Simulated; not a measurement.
# Field gradients along an isostructural series (P4/mmm)

All values are calculated (DFT, PBE, plane waves and PAW, scalar-relativistic, 420 eV cutoff), not measured. The cells come from the Materials Project (computed, not necessarily observed phases), with the atoms as given. Spin–orbit coupling is left out. All compounds take space group P4/mmm with the same Wyckoff sites and nearly the same cell shape, and differ in the element M (Li, Cu, Na). Sites are named by their Wyckoff letter. V_zz in 10²¹ V/m².

```tsv
M	compound	source	cell edges (Å)	first shell of Mg on j	Mg on j: V_zz (η)	O on n: V_zz (η)	O on b: V_zz (η)
Li	LiYMg14O16	MP	8.631, 4.320	6 O at 2.06–2.26 Å	-0.56 (0.15)	-1.40 (0.33)	-4.65 (0.00)
Cu	YMg14CuO16	MP	8.697, 4.323	6 O at 2.09–2.28 Å	?	?	?
Na	NaYMg14O16	MP	8.670, 4.356	6 O at 2.09–2.25 Å	-0.62 (0.23)	-2.62 (0.08)	-4.35 (0.00)
```

Task: Estimate the values withheld for YMg14CuO16.

Result: Mg on j: -0.54 (0.86); O on n: 0.31 (0.88); O on b: -4.86 (0.00).

In YMg14CuO16 small gradients can still move by 0.1 or more with the k-mesh.

Timing: 3 timed runs behind this (inputs of 32 atoms) took 56 to 80 s of wall time each, on one thread of Arm Neoverse V1 or Arm Neoverse V2. Launch command: `dft run input.yaml --threads 1 --pin off --max-ram 2560MiB --backend cpu --events-out ev --progress --plain --runs-dir out`. The hosts were shared with other jobs. The program was a development build.
